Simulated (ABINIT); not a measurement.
Runs of ABINIT 10.8.3 (patched build) on Si2W. Symmetry: I4/mmm, No. 139, tetragonal system. The conventional cell has a = 3.214 Å, b = 3.214 Å, c = 7.830 Å, α = 90.00°, β = 90.00°, γ = 90.00°. W (site symmetry 4/mmm) has 10 Si at 2.62 Å as nearest neighbours. Around Si (site symmetry 4mm) lie 5 Si at 2.59 to 2.63 Å and 5 W at 2.62 Å. 

| task | level | potentials or basis | cell | k mesh | cutoff (eV) | cell freedom (optcell) | optimiser (ionmov) | cutoff smearing ecutsm (Ha) | force stop (Ha/bohr) | fine-grid cutoff | gap on the mesh (eV) | pressure (GPa) | largest force (eV/Å) |
| --- | --- | --- | --- | --- | --- | --- | --- | --- | --- | --- | --- | --- | --- |
| single point | PBEsol | PseudoDojo NC SR PBEsol v0.4.1 standard | as given | 9 × 9 × 9 | 844 | - | - | - | - | - | none | (a) | 0.01 |
| single point | LDA | PseudoDojo NC SR LDA v0.4 stringent | as given | 9 × 9 × 9 | 1578 | - | - | - | - | - | none | -6.6 | 0.09 |
| relaxation of cell and atoms | LDA | JTH PAW LDA v2.0 | relaxed | 9 × 9 × 9 | 435 | 2 | 2 | 0.5 | 2e-05 | 870.764 eV | none | 0.0 | - |
| positron lifetime | LDA | JTH PAW LDA v2.0 | cell relaxed at zero pressure by an earlier run | 8 × 8 × 8 | 435 | - | - | 0.5 | - | 870.764 eV | none | 0.0 | (b) |
| optical spectrum | LDA | PseudoDojo NC SR LDA v0.4 stringent | as given | 12 × 12 × 12 | 1578 | - | - | - | - | - | none | -6.6 | 0.06 |

Alike in all rows: no spin polarisation; smearing fermi-dirac 0.05 eV.

Question: Fill in the values left out.

Answer: (a) -2.0; (b) 0.02.

Caveats: the cutoff is short for stress, so the pressure is rough (some runs); the PAW basis is incomplete for the positron (some runs); the intraband (Drude) term is left out (some runs); spectra need much finer meshes, so this one isn't converged (some runs); independent-particle spectra lack excitons (some runs).

A k mesh can miss the band edges, and the runs leave out spin-orbit coupling on W.

A gap of «none» marks a metal or a gap under the smearing width.

The runs don't all hold the same shells in valence.

Timing: 5 timed runs behind this (inputs of 3 atoms) needed 89 s to 15 min of wall time each (median 3.9 min), on 1 to 4 threads or MPI ranks of various AMD EPYC, Arm Neoverse and Intel Xeon processors. Among them: PBEsol single point, 2.7 min on one thread; LDA single point, 3.9 min on 4 MPI ranks; LDA cell relaxation, 7.1 min on one thread. This isn't a like-for-like benchmark. The hosts were shared with other jobs, which can slow a run.
